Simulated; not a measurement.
**AlGaN₂ (P-4m2), ideal shear of a crystal plane**

The calculation used DFT r2SCAN, scalar-relativistic, plane waves, PAW. Settings: plane waves to 500 eV, k-mesh 7×7×3 (Γ-centred), Gaussian smearing 0.05 eV. No spin polarisation. Energies are free energies at this smearing, counted from the undisturbed cell; pressure is positive in compression.

The starting cell (as given, not relaxed at this level; it stands at -0.4 GPa, and it needn't be the usual structure):

```
Al Ga N
1.0
    -3.14088    0.00000    0.00000
     0.00000   -3.14088    0.00000
     0.00000    0.00000    8.84768
Al Ga N
2 2 4
Direct
  0.50000 0.50000 0.81545
  0.50000 0.50000 0.31545
  0.00000 0.00000 0.56545
  0.00000 0.00000 0.06545
  0.50000 0.00000 0.93458
  0.50000 0.00000 0.43458
  0.00000 0.50000 0.69632
  0.00000 0.50000 0.19632
```

The cut lies on the cell's a–b face, a (0 0 1) plane (indices in the standard cell, whose axes needn't be the Cartesian ones shown) of area 9.87 Å², between layers 1.16 Å apart. Vector c is tilted by f times 1·a − 1·b (length 4.442 Å) with the atoms' Cartesian places fixed: one unrelaxed fault a cell. The traction is dγ/du, the slope of γ against the slip u in Å. Some rows repeat others by symmetry and weren't run.

| f | γ (mJ/m²) | traction (GPa) |
| --- | --- | --- |
| 0.0000 | 0 | 0.0 |
| 0.0833 | 869 | 44.8 |
| 0.1667 | 2990 | 63.2 |
| 0.2500 | 5071 | 44.8 |
| 0.3333 | 6256 | 21.7 |
| 0.4167 | 6875 | 12.9 |
| 0.5000 | 7140 | 0.0 |
| 0.5833 | 6875 | -12.9 |
| 0.6667 | 6256 | -21.7 |
| 0.7500 | 5071 | -44.8 |
| 0.8333 | 2990 | -63.2 |
| 0.9167 | 869 | -44.8 |

Problem. Read off the first barrier and the stress needed to climb it, and compare with Frenkel's sinusoid.

Solution. The first sampled maximum lies at f = 0.500, a slip of 2.22 Å, with γ ≈ 7140 mJ/m², which stands in for the unstable fault energy γ_us, and the steepest sampled slope before it is 63.2 GPa. A sinusoid γ = γ_us sin²(πu/λ) with its maximum there has λ = 4.44 Å and a largest slope πγ_us/λ = 50.5 GPa (1 mJ/m² per Å = 0.01 GPa).

Problem. Is there a metastable fault on this line?

Solution. Apart from points where γ returns to about zero, no local minimum shows among the samples, so at this sampling the line offers no fault for a dislocation to split on; a fault can still lie off the line.

The cut is rigid; relaxing the faces lowers these energies and usually the stresses.

The gap closes along the scan, which can put kinks into the curve.